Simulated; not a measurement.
# TaRu: the effect of functional

Crystal: TaRu.

```
Ta Ru
1.0
     1.64302   -2.32590    0.00000
     1.64302    2.32590    0.00000
     0.00000    0.00000    4.13449
Ta Ru
1 1
Direct
  0.50000 0.50000 0.50000
  0.00000 0.00000 0.00000
```

The cell comes from a database or a generator and needn't be the stable form of this composition.

The cell isn't the ideal one: volume scaled by 0.98.

Alike in all runs:

```yaml
Program: an electronic-structure code
Task: single point
Potentials_or_basis: all-electron LAPW, scalar-relativistic
Basis_error_allowed: 0.001 eV/atom
k_mesh: 10 × 10 × 7
Occupations: fermi-dirac, width 0.05 eV
Spin: no spin polarisation
```

```tsv
functional	cutoff	pressure (GPa)
LDA	300 eV (chosen from the basis error)	?
PBEsol	301 eV (chosen from the basis error)	-4.0
r2SCAN	301 eV (chosen from the basis error)	-0.1
```

Problem. What does the run with functional LDA give?

Solution. Pressure -9.4 GPa.

Runs at the PBE level aren't shown here.

Wall-clock times with 2 atoms in the input: PBEsol single point, 63 s; LDA single point, 69 s; r2SCAN single point, 75 s. They ran on one thread of Intel Xeon Platinum 8259CL (Skylake/Cascade Lake). Each time covers all that its run computed. The hosts were shared, and the program was a development build.
